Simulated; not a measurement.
# Cs2SnI6: properties at the relaxed cell, part 2 of 3

Aim: for Cs2SnI6, compute bands, density of states and charges, locate the band edges and the effective masses, compute the optical spectrum and repeat the electronic structure at other levels of theory.

DFT PBE, scalar-relativistic, plane waves, PAW. Steps at another level of theory say so in their titles or inputs.

### Step 3. Band edges anywhere in the zone

Contents of input.yaml:

```yaml
crystal:
  lattice:
    - [0.0, 6.0185601854, 6.0185601854]
    - [6.0185601854, 0.0, 6.0185601854]
    - [6.0185601854, 6.0185601854, 0.0]
  atoms:
    - { symbol: Cs, position: [0.25, 0.25, 0.25] }
    - { symbol: Cs, position: [0.75, 0.75, 0.75] }
    - { symbol: Sn, position: [0.0, 0.0, 0.0] }
    - { symbol: I, position: [0.758158124, 0.241841876, 0.241841876] }
    - { symbol: I, position: [0.241841876, 0.758158124, 0.241841876] }
    - { symbol: I, position: [0.241841876, 0.758158124, 0.758158124] }
    - { symbol: I, position: [0.758158124, 0.241841876, 0.758158124] }
    - { symbol: I, position: [0.241841876, 0.241841876, 0.758158124] }
    - { symbol: I, position: [0.758158124, 0.758158124, 0.241841876] }
basis:
  ecutwfc: 420
kpoints:
  mp_grid: { grid: [6, 6, 6] }
  band_path: { path: [VBM, CBM], npoints: 2 }
hamiltonian:
  xc: pbe
scf:
  occupations: { method: gaussian, width: 0.01 }
output:
  forces: false
  stress: false
  eigenvalues: true
checkpoint:
  read: start.run
  write: ck
  compress: false
  write_wavefunctions: false
  write_every: 100000
```

Command:

```bash
> dft run input.yaml --threads 4 --pin off --max-ram 10240MiB --backend cpu --events-out ev --progress --plain --runs-dir out
```

The program printed, cut to the lines that bear on the results:

```text
Warning: checkpoint.read: basis.xc_grid differs: saved 2, current 1 (points along each axis for each point of the dense box; where the key is left out runs that use forces, runs that use the stress, dielectric runs by a finite field, finite-displacement phonons, runs of [...]
Warning: RAYON_NUM_THREADS=4 ignored (pool sized by the plan → 4); use --threads N
[...]
Pseudopotentials: kind: paw
Pseudopotential: Cs, paw, valence charge 9, recommended cutoff 420 eV (normal), Cs.paw
Pseudopotential: Sn, paw, valence charge 14, recommended cutoff 420 eV (normal), Sn.paw
[...]
SCF iter   3: F=-62451.522880 eV  HF=-62451.522880 eV  |F-HF|=7.64e-10  |Δ(HF+E_count)|=   1.35e-8  Δρ=5.65e-7  dr2=3.02e-9  ethr=6.66e-12  ⟨swp⟩=1.0  Hψ=3728  notcnv=0
[...]
NSCF: frozen V_eff on 16 k-points
NSCF: frozen V_eff on 16 k-points
NSCF: frozen V_eff on 16 k-points
NSCF: frozen V_eff on 1 k-points
NSCF: frozen V_eff on 2 k-points
NSCF: frozen V_eff on 2 k-points
NSCF: frozen V_eff on 2 k-points
NSCF: frozen V_eff on 2 k-points
NSCF: frozen V_eff on 3 k-points
SCF converged after 3 iterations
Free energy (F): -62451.522880 eV
[...]
E sigma→0 (E₀):  -62451.522880 eV
Fermi energy:    3.700020 eV
[...]
--- Band table (eV; the first three rows and the last of 16) ---
[...]
```

It took 19 s on 4 threads of Intel Xeon Platinum 8488C (Sapphire Rapids), shared host; peak memory 1.4 GiB.

start.run is the saved state of the run that this one goes on from.

### Step 4. Levels beside the edges

input.yaml, as its differences from that of step 3:

```diff
@@ -19,3 +19,2 @@
   mp_grid: { grid: [6, 6, 6] }
-  band_path: { path: [VBM, CBM], npoints: 2 }
 hamiltonian:
@@ -28,2 +27,35 @@
   eigenvalues: true
+  eigenstates:
+    kpoints:
+      - [0.0, 0.0, 0.0]
+      - [0.0, 0.019157672, 0.019157672]
+      - [0.0, -0.019157672, -0.019157672]
+      - [0.019157672, 0.0, 0.019157672]
+      - [-0.019157672, 0.0, -0.019157672]
+      - [0.019157672, 0.019157672, 0.0]
+      - [-0.019157672, -0.019157672, 0.0]
+      - [0.01354652, 0.01354652, 0.02709304]
+      - [-0.01354652, -0.01354652, -0.02709304]
+      - [0.01354652, 0.02709304, 0.01354652]
+      - [-0.01354652, -0.02709304, -0.01354652]
+      - [0.02709304, 0.01354652, 0.01354652]
+      - [-0.02709304, -0.01354652, -0.01354652]
+      - [0.022121374, 0.022121374, 0.022121374]
+      - [-0.022121374, -0.022121374, -0.022121374]
+      - [0.0, 0.0, 0.0]
+      - [0.0, 0.019157672, 0.019157672]
+      - [0.0, -0.019157672, -0.019157672]
+      - [0.019157672, 0.0, 0.019157672]
+      - [-0.019157672, 0.0, -0.019157672]
+      - [0.019157672, 0.019157672, 0.0]
+      - [-0.019157672, -0.019157672, 0.0]
+      - [0.01354652, 0.01354652, 0.02709304]
+      - [-0.01354652, -0.01354652, -0.02709304]
+      - [0.01354652, 0.02709304, 0.01354652]
+      - [-0.01354652, -0.02709304, -0.01354652]
+      - [0.02709304, 0.01354652, 0.01354652]
+      - [-0.02709304, -0.01354652, -0.01354652]
+      - [0.022121374, 0.022121374, 0.022121374]
+      - [-0.022121374, -0.022121374, -0.022121374]
+    e_range: [-1.751363, 1.751363]
 checkpoint:
```

Command:

```bash
> dft run input.yaml --threads 4 --pin off --max-ram 10240MiB --backend cpu --events-out ev --progress --plain --runs-dir out
```

The program printed, cut to the lines that bear on the results:

```text
Warning: checkpoint.read: basis.xc_grid differs: saved 2, current 1 (points along each axis for each point of the dense box; where the key is left out runs that use forces, runs that use the stress, dielectric runs by a finite field, finite-displacement phonons, runs of [...]
Warning: RAYON_NUM_THREADS=4 ignored (pool sized by the plan → 4); use --threads N
[...]
[... 3 set-up lines as earlier in the session ...]
[...]
[... 2 set-up lines as earlier in the session ...]
k-points: 16 of 216
[...]
SCF iter   1: F=—  HF=-62451.522712 eV  |F-HF|=—  |Δ(HF+E_count)|=         —  Δρ=2.20e-6  dr2=2.00e-8  ethr=3.59e-7  ⟨swp⟩=6.7  Hψ=9675  notcnv=0  defer=3
[...]
SCF iter   3: F=-62451.522880 eV  HF=-62451.522880 eV  |F-HF|=7.64e-10  |Δ(HF+E_count)|=   1.35e-8  Δρ=5.65e-7  dr2=3.02e-9  ethr=6.66e-12  ⟨swp⟩=1.0  Hψ=3728  notcnv=0
[...]
NSCF: frozen V_eff on 30 k-points
SCF converged after 3 iterations
Free energy (F): -62451.522880 eV
[...]
E sigma→0 (E₀):  -62451.522880 eV
Fermi energy:    3.700020 eV
[...]
--- Band table (eV; the first three rows and the last of 16) ---
[...]
```

Wall time 19 s (4 threads of Intel Xeon Platinum 8488C (Sapphire Rapids), shared host); peak memory 1.4 GiB.

The search puts the valence top at k = (0.000, 0.000, 0.000) and the conduction bottom at (0.000, 0.000, 0.000), 0.25 eV apart.

Effective masses from the curvature, by central differences over 0.02 1/Å, in electron masses along Cartesian directions (n/a: flat, of the wrong sign, or not an extremum):

```
 carrier  band      x      y      z  [110]  [101]  [011]  [111]
    hole    67  20.26  20.26  20.26   2.10   2.10   2.10   1.62
    hole    66   0.67   0.67   0.67   0.94   0.94   0.94   0.83
    hole    65   0.67   0.67   0.67   0.67   0.67   0.67   0.83
electron    68   0.25   0.25   0.25   0.25   0.25   0.25   0.25
```

Spin-orbit coupling is left out. With atoms this heavy it splits and remixes the bands at the edges, so these masses, of holes above all, would change.

### Step 5. Optical spectrum

Contents of input.yaml:

```yaml
crystal:
  lattice:
    - [0.0, 6.0185601854, 6.0185601854]
    - [6.0185601854, 0.0, 6.0185601854]
    - [6.0185601854, 6.0185601854, 0.0]
  atoms:
    - { symbol: Cs, position: [0.25, 0.25, 0.25] }
    - { symbol: Cs, position: [0.75, 0.75, 0.75] }
    - { symbol: Sn, position: [0.0, 0.0, 0.0] }
    - { symbol: I, position: [0.758158124, 0.241841876, 0.241841876] }
    - { symbol: I, position: [0.241841876, 0.758158124, 0.241841876] }
    - { symbol: I, position: [0.241841876, 0.758158124, 0.758158124] }
    - { symbol: I, position: [0.758158124, 0.241841876, 0.758158124] }
    - { symbol: I, position: [0.241841876, 0.241841876, 0.758158124] }
    - { symbol: I, position: [0.758158124, 0.758158124, 0.241841876] }
basis:
  ecutwfc: 420
kpoints:
  mp_grid: { grid: [6, 6, 6] }
hamiltonian:
  xc: pbe
scf:
  occupations: { method: gaussian, width: 0.01 }
  n_extra_bands: 36
output:
  forces: false
  stress: false
  eigenvalues: true
  optics: { e_range: [0, 14], sigma: 0.1, nscf_kmesh: { grid: [9, 9, 9] } }
checkpoint:
  read: start.run
  write: ck
  compress: false
  write_wavefunctions: false
  write_every: 100000
```

Command:

```bash
> dft run input.yaml --threads 4 --pin off --max-ram 10240MiB --backend cpu --events-out ev --progress --plain --runs-dir out
```

The program printed:

```text
Warning: checkpoint.read: basis.xc_grid differs: saved 2, current 1 (points along each axis for each point of the dense box; where the key is left out runs that use forces, runs that use the stress, dielectric runs by a finite field, finite-displacement phonons, runs of phonons.displacement_patterns under a GGA or a meta-GGA, phonons by method: dfpt, dielectric runs by the response, runs on support functions, runs on PAW files under a meta-GGA or a hybrid on one, runs at kind: all_electron or under a hybrid on a GGA, runs under a text's formulas of a gradient, and runs on PAW files that evaluate rPW86 or Becke's exchange or LYP's correlation can take a finer level, which can go by the root key accuracy; a number is taken as typed: the saved number, typed, holds this deck to the state's level, where the deck is accepted there); the SCF iterates at this deck's level from the saved density; a trajectory continued from that state goes on on another energy surface; basis.xc_grid: 2, typed and accepted, keeps it on the saved one
Warning: RAYON_NUM_THREADS=4 ignored (pool sized by the plan → 4); use --threads N
scf.n_extra_bands = 36 over 67 filled bands (N_el = 134.0): the run solves 103 bands
[... 10 set-up lines as earlier in the session ...]
Crystal: 9 atoms, lattice volume = 436.021 Å³
Basis set: ecut = 420 eV, 8609 PW (Γ)
Bands: 103, of which v1, the nominal top of the filled ones, is band 67 counted from 1 (66 counted from 0)
[... 2 set-up lines as earlier in the session ...]
k-points: 16 of 216
[... 7 set-up lines as earlier in the session ...]
Initial density: read from a saved state, or passed on in memory by an earlier SCF of this step, an earlier step, the calling program or the single point that the run made first
[... 2 set-up lines as earlier in the session ...]
iter 1 solved again at ethr=1.19e-7 eV; its pass at ethr=3.10e-3 eV (dr2=1.59e-4 eV) is discarded
SCF iter   1: F=—  HF=-62451.522715 eV  |F-HF|=—  |Δ(HF+E_count)|=         —  Δρ=2.18e-6  dr2=1.90e-8  ethr=1.19e-7  ⟨swp⟩=13.3  Hψ=15781  notcnv=0  defer=31
eigensolver tolerance schedule: the retry pair's looser diagonalisation over-reported the residual by 8396.64 of it (diagonalisation noise at 0.47 of the residual, at the tolerance the schedule requests for it); recorded, not acted on — ethr = c·dr2/N_el stays at c = 1.0e-1
preconditioner: auto → Resta (q_TF=auto, 2.241 Å⁻¹)  ε∞=2.3  [insulator: Δε(μ)=0.251 eV  Ē_g=11.973 eV  σ=0.010 eV  W_gap=1.00  n_scr=64 (ndim 8)  ℏωp=13.8 eV  f_vac=0.107  D(μ)=0.00/eV (n_scr^D=0)  ε∞_Penn≈2.3]
SCF iter   2: F=—  HF=-62451.522880 eV  |F-HF|=—  |Δ(HF+E_count)|=   1.65e-4  Δρ=1.28e-6  dr2=8.52e-9  ethr=1.42e-11  ⟨swp⟩=4.3  Hψ=4040  notcnv=0  defer=18
SCF iter   3: F=—  HF=-62451.522880 eV  |F-HF|=—  |Δ(HF+E_count)|=   1.25e-8  Δρ=6.10e-7  dr2=3.68e-9  ethr=6.36e-12  ⟨swp⟩=2.2  Hψ=2466  notcnv=0  defer=18
SCF iter   4: F=—  HF=-62451.522880 eV  |F-HF|=—  |Δ(HF+E_count)|=  4.80e-10  Δρ=1.81e-7  dr2=2.97e-10  ethr=2.75e-12  ⟨swp⟩=3.0  Hψ=2460  notcnv=0  defer=18
SCF iter   5: F=—  HF=-62451.522880 eV  |F-HF|=—  |Δ(HF+E_count)|=   1.03e-9  Δρ=1.03e-7  dr2=1.36e-10  ethr=1.00e-12  ⟨swp⟩=2.0  Hψ=1507  notcnv=0  defer=18
SCF iter   6: F=—  HF=-62451.522880 eV  |F-HF|=—  |Δ(HF+E_count)|=  1.46e-10  Δρ=5.73e-8  dr2=1.53e-11  ethr=1.00e-12  ⟨swp⟩=2.0  Hψ=1476  notcnv=0  defer=18
SCF iter   7: F=-62451.522880 eV  HF=-62451.522880 eV  |F-HF|=0.00e0  |Δ(HF+E_count)|=    0.00e0  Δρ=7.53e-9  dr2=3.60e-13  ethr=1.00e-12  ⟨swp⟩=13.9  Hψ=8196  notcnv=0
SCF 1 converged in 7 iterations: F = -62451.522880 eV  dr2 = 3.60e-13
NSCF: frozen V_eff on 35 k-points
Optics k sum: 0 of 35 k-points
[...]
NSCF: frozen V_eff on 1 k-points
NSCF: frozen V_eff on 1 k-points
NSCF: frozen V_eff on 1 k-points
NSCF: frozen V_eff on 1 k-points
SCF converged after 7 iterations
Free energy (F): -62451.522880 eV
Harris-Foulkes:  -62451.522880 eV  (|F-HF|=0.00e0)
Internal energy: -62451.522880 eV  (E = F + TS)
E sigma→0 (E₀):  -62451.522880 eV
Fermi energy:    3.700027 eV
--- Per-component energies (eV) ---
  E_band       = -2711.424363
  E_kinetic    = 1601.044612
  E_local      = -16225.342419  (includes V_loc(G=0)·N_el)
  E_nonlocal   = -516.098787
  E_hartree    = 8223.649602
  E_xc         = -1496.318320
  E_vxc        = -1116.312589  (∫ρ·V_xc dr)
  E_paw        = -43171.122320  (= ΣΔE_a)
  E_vpaw       = -2902.014315  (= ΣTr[D̂ρ^β])
  E_aug_tail   = -0.000089  (compensation charges beyond the density's cutoff)
  E_ewald      = -10867.335160
  E_smearing   = -0.000000  (= −TS)
  E_closure    = -0.000000  (closes the sum)
  Σ components = -62451.522880   (vs F -62451.522880, Δ=0.00e0)
--- Band table (eV; the first three rows and the last of 16) ---
  k-point 0: bands = ["-40.1457", "-40.1453", "-40.1453", "-40.1453", "-40.1453", "-40.1453", "-40.0931", "-40.0931", "-40.0931", "-40.0927", "-40.0927", "-40.0927", "-40.0926", "-40.0926", "-40.0926", "-40.0921", "-40.0921", "-40.0921", "-39.9424", "-39.9423", "-39.9423", "-39.9423", "-39.9422", "-39.9422", "-39.9416", "-39.9416", "-39.9415", "-39.9415", "-39.9415", "-39.9412", "-17.7782", "-17.7782", "-17.7380", "-17.7380", "-17.7380", "-16.9062", "-16.9042", "-8.3281", "-7.6661", "-7.6661", "-7.6661", "-7.3841", "-7.3841", "-3.7542", "-3.7542", "-3.7542", "-3.7219", "-3.7219", "-3.7219", "-2.9966", "0.6219", "0.6219", "0.6219", "1.7967", "1.7967", "1.7967", "2.8615", "2.8615", "2.8615", "2.9727", "2.9727", "3.1340", "3.1340", "3.1340", "3.5741", "3.5741", "3.5741", "3.8255", "7.5982", "7.5982", "7.5982", "7.6110", "8.3131", "8.3131", "8.3467", "8.8677", "8.8677", "8.8677", "9.4844", "9.4844", "9.4844", "10.5882", "10.5882", "11.3576", "11.3576", "11.3576", "11.5376", "12.1188", "12.1188", "12.1188", "12.8353", "12.8353", "12.8353", "13.8727", "13.8727", "14.0719", "14.0733", "14.0733", "14.0733", "14.2988", "14.2988", "14.2988", "14.5339"]
  k-point 1: bands = ["-40.1457", "-40.1453", "-40.1453", "-40.1453", "-40.1453", "-40.1453", "-40.0931", "-40.0931", "-40.0931", "-40.0927", "-40.0927", "-40.0927", "-40.0926", "-40.0926", "-40.0925", "-40.0922", "-40.0922", "-40.0922", "-39.9424", "-39.9423", "-39.9423", "-39.9423", "-39.9422", "-39.9422", "-39.9416", "-39.9416", "-39.9415", "-39.9415", "-39.9415", "-39.9412", "-17.7782", "-17.7782", "-17.7380", "-17.7380", "-17.7380", "-16.9061", "-16.9043", "-8.3126", "-7.6934", "-7.6566", "-7.6566", "-7.3965", "-7.3965", "-3.7490", "-3.7490", "-3.7408", "-3.7206", "-3.7206", "-3.7158", "-2.9591", "0.5596", "0.6869", "0.6869", "1.7867", "1.8356", "1.8356", "2.7780", "2.7780", "2.8511", "2.8511", "2.8716", "2.8991", "3.1474", "3.1474", "3.4890", "3.4890", "3.5229", "4.0723", "7.4987", "7.8203", "7.8203", "7.8450", "8.4674", "8.4674", "8.5047", "9.0236", "9.0465", "9.0465", "9.4619", "9.5560", "9.5560", "10.5366", "10.5366", "11.1759", "11.4172", "11.4172", "11.7391", "11.9360", "11.9360", "12.3156", "12.5249", "12.8792", "12.8792", "13.4167", "13.4167", "13.4372", "13.6106", "13.9078", "13.9078", "14.0369", "14.0369", "14.2366", "14.6326"]
  k-point 2: bands = ["-40.1457", "-40.1454", "-40.1453", "-40.1453", "-40.1453", "-40.1453", "-40.0931", "-40.0930", "-40.0930", "-40.0928", "-40.0927", "-40.0927", "-40.0926", "-40.0926", "-40.0925", "-40.0922", "-40.0922", "-40.0922", "-39.9424", "-39.9423", "-39.9423", "-39.9423", "-39.9422", "-39.9422", "-39.9416", "-39.9416", "-39.9415", "-39.9415", "-39.9414", "-39.9412", "-17.7782", "-17.7782", "-17.7380", "-17.7380", "-17.7380", "-16.9057", "-16.9046", "-8.2773", "-7.7519", "-7.6344", "-7.6344", "-7.4246", "-7.4246", "-3.7367", "-3.7367", "-3.7198", "-3.7198", "-3.7150", "-3.7031", "-2.8816", "0.4400", "0.8415", "0.8415", "1.7889", "1.9364", "1.9364", "2.4801", "2.5481", "2.5481", "2.6271", "2.6271", "3.0005", "3.1516", "3.1516", "3.3674", "3.3674", "3.3945", "4.4385", "7.2666", "8.2669", "8.2669", "8.3612", "8.7472", "8.7896", "8.7896", "9.4481", "9.4858", "9.4858", "9.6768", "9.6768", "9.7213", "10.5102", "10.5102", "10.9200", "11.5700", "11.5700", "11.6683", "11.9261", "11.9295", "11.9295", "12.2158", "12.3422", "12.3422", "12.7257", "12.7257", "12.8754", "12.9904", "13.2422", "13.2422", "13.5700", "13.5700", "14.2346", "14.3451"]
  k-point 15: bands = ["-40.1457", "-40.1454", "-40.1453", "-40.1453", "-40.1453", "-40.1453", "-40.0931", "-40.0930", "-40.0929", "-40.0927", "-40.0927", "-40.0927", "-40.0926", "-40.0926", "-40.0926", "-40.0924", "-40.0923", "-40.0922", "-39.9424", "-39.9423", "-39.9423", "-39.9423", "-39.9422", "-39.9422", "-39.9416", "-39.9416", "-39.9415", "-39.9415", "-39.9415", "-39.9413", "-17.7782", "-17.7782", "-17.7380", "-17.7380", "-17.7380", "-16.9053", "-16.9049", "-8.2349", "-7.7051", "-7.6781", "-7.6769", "-7.4887", "-7.4038", "-3.7154", "-3.7149", "-3.7124", "-3.7086", "-3.7038", "-3.7016", "-2.7877", "0.6999", "0.7604", "0.8375", "1.6733", "1.9551", "2.1618", "2.2903", "2.4595", "2.5276", "2.5672", "2.6525", "2.8160", "2.8653", "2.9303", "2.9955", "3.0902", "3.4195", "4.8647", "7.9960", "8.1188", "8.2256", "9.4342", "9.5020", "9.6173", "9.6358", "9.6590", "9.7531", "9.7661", "10.2168", "10.3865", "10.5769", "10.6048", "10.6201", "10.6950", "10.7462", "10.8243", "11.0438", "11.0671", "11.0700", "11.2791", "11.5809", "11.6978", "11.8169", "11.9690", "12.1701", "12.7157", "12.8666", "13.0546", "13.0923", "13.1513", "13.4945", "13.7403", "13.8091"]
```

Run time: 5 min. Hardware: 4 threads of Intel Xeon Platinum 8488C (Sapphire Rapids), shared host; peak memory 2.9 GiB.

The spectrum is a sum over interband transitions of independent particles, without local fields or excitons. The solved bands cover transitions up to 10.0 eV in what follows. Bands above them add 0.25 to ε₁ at zero energy, put in as a constant. From optics.tsv, light polarised along x (all directions alike):

```
E (eV)     n     κ  reflectivity  α (10⁵ cm⁻¹)
   0.4  2.36  0.00          0.16          0.00
   0.8  2.52  0.24          0.19          0.19
   1.2  2.32  0.38          0.17          0.46
   1.6  2.02  0.42          0.13          0.68
   2.0  1.95  0.14          0.11          0.28
   2.4  2.12  0.08          0.13          0.20
   2.8  2.26  0.02          0.15          0.05
   3.2  2.55  0.03          0.19          0.09
   3.6  2.91  0.50          0.25          1.81
   4.0  2.44  1.10          0.25          4.46
   4.4  2.10  0.41          0.14          1.81
   4.8  2.49  0.92          0.24          4.48
   5.2  2.21  1.11          0.23          5.84
   5.6  2.22  0.96          0.21          5.44
   6.0  2.50  1.39          0.29          8.44
   6.4  1.68  1.69          0.33         10.93
   6.8  1.67  1.33          0.25          9.19
   7.2  1.23  1.22          0.24          8.91
   7.6  1.38  1.05          0.18          8.07
   8.0  1.50  0.92          0.15          7.47
   8.4  1.68  1.34          0.25         11.45
   8.8  1.30  1.52          0.32         13.57
   9.2  1.01  1.31          0.30         12.21
   9.6  0.89  1.26          0.31         12.24
  10.0  0.82  1.09          0.27         11.07
```

(Continued in part 3 of 3.)
